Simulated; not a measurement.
Crystal: Fe.

```xyz
1
Lattice="0.0000 1.9417 1.9651 1.4984 0.0000 1.9651 1.4984 1.9417 0.0000" Properties=species:S:1:pos:R:3 pbc="T T T"
Fe    0.0000    0.0000    0.0000
```

Base run:

* Program: an electronic-structure code
* Functional: PBEsol
* Potentials or basis: built-in PAW
* Cutoff: 420 eV (not typed: the program's choice for these potentials)
* k mesh: 11 × 11 × 11
* Occupations: fermi-dirac, width 0.05 eV
* Spin: collinear spin, ferromagnetic start
* Starting moments: [0.8] μB
* Fixed moment: 0.8 μB

Its results: pressure -26.0 GPa; site moments Fe +0.83 μB.

The run is repeated on the same cell with these changes: fixed moment from 0.8 μB to 6 μB; moments at the start from [0.8] to [6.0]. What comes out?

Pressure 217.4 GPa; site moments Fe +4.98 μB.

Caveats: the total moment is fixed, so each spin has its own Fermi level; the PAW data sets come from PBE, with cores solved anew for the run's functional, which leaves a small shift of forces and pressure; the thresholds are loose for stress; the pressure on the cell as given is tens of GPa (some runs).

Of two timed runs behind this (PBEsol single point), the shorter took 5.3 s of wall time and the longer 5.7 s, on 2 threads of AMD EPYC 7R43 (Zen 3). The hosts were shared with other jobs. The program was a development build.
